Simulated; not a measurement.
input.yaml

```yaml
crystal:
  lattice:
    - [0.0, 2.8742580769, 2.8742580769]
    - [2.8742580769, 0.0, 2.8742580769]
    - [2.8742580769, 2.8742580769, 0.0]
  atoms:
    - { symbol: Sn, position: [0.0, 0.0, 0.0] }
    - { symbol: As, position: [0.5, 0.5, 0.5] }
basis:
  ecutwfc: 500
kpoints:
  mp_grid: { grid: [12, 12, 12] }
  band_path:
    path:
      - [[0.0, 0.0, 0.0], [0.5, 0.0, 0.5], [0.625, 0.25, 0.625]]
      - [[0.375, 0.375, 0.75], [0.0, 0.0, 0.0], [0.5, 0.5, 0.5], [0.5, 0.25, 0.75], [0.5, 0.0, 0.5]]
    npoints: 14
hamiltonian:
  xc: r2scan
scf:
  occupations: { method: gaussian, width: 0.1 }
  n_extra_bands: 6
output:
  forces: true
  stress: true
  eigenvalues: true
  populations: true
  dos: { projected: true, de: 0.02, nscf_kmesh: { grid: [18, 18, 18] } }
  bader: true
  write_density: true
  write_potential: true
  elf: true
  volumetric_format: npy
```

Launched with
```bash
dft run input.yaml --threads 1 --pin off --max-ram 2560MiB --backend cpu --events-out ev --progress --plain --runs-dir out
```

Method: DFT r2SCAN, scalar-relativistic, plane waves, PAW.

Part of what the program printed, abridged:

```
scf.n_extra_bands = 6 over 15 filled bands (N_el = 29.0): the run solves 21 bands
Pseudopotentials: kind: paw
Pseudopotential: Sn, paw, valence charge 14, recommended cutoff 500 eV (meta_gga)
Pseudopotential: As, paw, valence charge 15, recommended cutoff 500 eV (meta_gga)
Functional definition: r2SCAN
Crystal: 2 atoms, lattice volume = 47.491 Å³
Basis set: ecut = 500 eV, 1243 PW (Γ), exchange–correlation on 120×120×120 points (64 copies of the dense FFT grid, shifted against one another)
Bands: 21, of which v1, the nominal top of the filled ones, is band 15 counted from 1 (14 counted from 0)
Symmetry: 48 space group operations
Space group: Fm-3m (ITA 225), of the structure as read, at distance tolerance 3.6e-5 Å
k-points: 72 of 1728
Initial density: superposition of atomic densities (neutral atoms: chi_scale 0, normalization atom), corrected by the library's trained network
Initial wavefunctions: pseudopotential atomic-orbital guess
Functional: x = r2scan, c = r2scan; τ floored in thin density (d = 2e-4 eV/Å³)
SCF iter   1: F=—  HF=-10903.312817 eV  |F-HF|=—  |Δ(HF+E_count)|=         —  Δρ=4.80e-3  dr2=7.98e-3  dr2_τ=1.69e-3  ethr=1.77e-3  ⟨swp⟩=5.8  Hψ=7310  notcnv=0  defer=2
SCF iter   2: F=—  HF=-10903.329382 eV  |F-HF|=—  |Δ(HF+E_count)|=   1.66e-2  Δρ=1.95e-3  dr2=8.25e-4  dr2_τ=3.45e-5  ethr=2.75e-5  ⟨swp⟩=2.0  Hψ=3462  notcnv=0  defer=138
SCF iter   3: F=—  HF=-10903.329554 eV  |F-HF|=—  |Δ(HF+E_count)|=   1.73e-4  Δρ=8.14e-4  dr2=1.69e-4  dr2_τ=3.64e-6  ethr=2.84e-6  ⟨swp⟩=2.0  Hψ=2421  notcnv=0  defer=138
SCF iter   4: F=—  HF=-10903.329597 eV  |F-HF|=—  |Δ(HF+E_count)|=   4.31e-5  Δρ=1.45e-4  dr2=1.26e-5  dr2_τ=2.72e-7  ethr=5.83e-7  ⟨swp⟩=2.0  Hψ=1687  notcnv=0  defer=138
SCF iter   5: F=—  HF=-10903.329593 eV  |F-HF|=—  |Δ(HF+E_count)|=   4.67e-6  Δρ=2.28e-5  dr2=1.32e-7  dr2_τ=5.79e-9  ethr=4.34e-8  ⟨swp⟩=2.2  Hψ=1998  notcnv=0  defer=138
SCF iter   6: F=-10903.329593 eV  HF=-10903.329593 eV  |F-HF|=4.48e-9  |Δ(HF+E_count)|=   8.58e-8  Δρ=4.19e-6  dr2=4.39e-9  dr2_τ=1.21e-10  ethr=3.45e-10  ⟨swp⟩=11.9  Hψ=9710  notcnv=0
SCF 1 converged in 6 iterations: F = -10903.329593 eV  dr2 = 4.39e-9
SCF converged after 6 iterations
Free energy (F): -10903.329593 eV
Harris-Foulkes:  -10903.329593 eV  (|F-HF|=4.48e-9)
Internal energy: -10903.327682 eV  (E = F + TS)
E sigma→0 (E₀):  -10903.328637 eV
Entropy (-TS):   -0.001911 eV (-0.955 meV/atom)
Fermi energy:    10.866619 eV
--- Per-component energies (eV) ---
  E_band       = -323.292123
  E_kinetic    = 289.236658
  E_local      = -2496.403162  (includes V_loc(G=0)·N_el)
  E_nonlocal   = -702.876744
  E_hartree    = 1454.212091
  E_xc         = -449.024918
  E_vxc        = -188.904525  (∫ρ·V_xc dr)
  E_paw        = -6006.966777  (= ΣΔE_a)
  E_vpaw       = -143.691736  (= ΣTr[D̂ρ^β])
  E_aug_tail   = -0.000006  (compensation charges beyond the density's cutoff)
  E_vtau       = 10.923641  (kinetic-family band-sum trace: ∫τ·v_τ [+ j·A + Jᵃ·Aᵃ] dr)
  E_ewald      = -2990.782738
  E_core_change = -0.722088  (= ΣΔE_core)
  E_smearing   = -0.001911  (= −TS)
--- Forces (eV/Å), atoms counted from 1 ---
  atom   1  Sn     0.00000000     0.00000000     0.00000000
  atom   2  As     0.00000000     0.00000000     0.00000000
--- Stress (GPa, compression-positive) ---
       -0.005999       0.000000       0.000000
        0.000000      -0.005999       0.000000
        0.000000       0.000000      -0.005999
  P = ⅓ Tr σ = -0.0060 GPa (-0.060 kbar)
--- Band table (eV; the first three rows and the last of 72) ---
  k-point 0: bands = ["-25.4492", "-25.4492", "-25.4401", "-25.4401", "-25.4401", "-11.5600", "-11.5600", "-11.5513", "-11.5513", "-11.5513", "-2.8897", "8.2608", "9.5476", "9.5476", "9.5476", "16.5521", "16.5521", "16.5521", "17.2265", "17.2265", "17.2265"]
  k-point 1: bands = ["-25.4491", "-25.4491", "-25.4401", "-25.4400", "-25.4400", "-11.5608", "-11.5608", "-11.5511", "-11.5502", "-11.5502", "-2.8039", "7.4084", "9.5590", "9.5590", "10.2431", "15.9808", "15.9808", "16.0289", "17.2842", "17.4436", "17.4436"]
  k-point 2: bands = ["-25.4490", "-25.4490", "-25.4400", "-25.4399", "-25.4399", "-11.5637", "-11.5637", "-11.5505", "-11.5464", "-11.5464", "-2.5496", "6.0799", "9.6004", "9.6004", "11.0832", "14.9523", "14.9523", "15.2131", "17.3921", "17.9821", "17.9821"]
  k-point 71: bands = ["-25.4494", "-25.4484", "-25.4395", "-25.4395", "-25.4384", "-11.5972", "-11.5609", "-11.5422", "-11.5422", "-11.5196", "0.0088", "3.5376", "5.8093", "5.8093", "11.6873", "13.1391", "17.2201", "17.2201", "20.0817", "20.0817", "24.6245"]
--- Löwdin populations: 2 sites ---
  site symbol q [e]
     0     Sn     13.6072
     1     As     15.3284
  spilling = 0.002223 (of n_electrons = 29.000000)
--- Bader charges: 2 sites ---
  site symbol charge [e]  shift [e]
     0     Sn      0.7433     0.0000
     1     As     -0.7433     0.0000
  estimated error of the sums over rays = 2.9e-4 e
```

The run converged.

Time: 98 s on 1 thread of AMD EPYC (Zen 3), with other jobs on the host, peak memory 0.51 GiB.